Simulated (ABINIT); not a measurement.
The system is GaP.

```
Ga P
1.0
     3.84172    0.00000    0.00000
    -1.92086    3.32703    0.00000
     0.00000    0.00000    6.33293
Ga P
2 2
Direct
  0.33333 0.66667 0.00005
  0.66667 0.33333 0.50005
  0.33333 0.66667 0.37395
  0.66667 0.33333 0.87395
```

Measurements of this composition are mostly on another form, of space group No. 216.

Base run:

```yaml
Program: ABINIT 10.8.3 (patched build)
Functional: RPBE
Potentials_or_basis: JTH PAW PBE v2.0
Cutoff: 544 eV
k_mesh: 8 × 8 × 4
Occupations: fermi-dirac, width 0.05 eV
Spin: no spin polarisation
```

Its results: band gap on the k mesh 1.46 eV, direct; pressure 4.6 GPa.

**Question.** The run is repeated on the same cell with these changes: functional from RPBE to WC. What comes out?

**Answer.** Band gap on the k mesh 1.26 eV, direct; pressure -0.5 GPa.

WC binds more tightly than RPBE, so the same cell stands under less pressure.

Caveats: the PAW data sets were made with another functional, which shifts forces and pressure a little.

Wall-clock times with 4 atoms in the input: RPBE band structure, 72 s; WC band structure, 72 s. They ran on one thread of AMD EPYC 9R14 (Zen 4). Launch command: `abinit run.abi > log 2>&1`. Each time covers all that its run computed. The hosts were shared, so the times are rough.
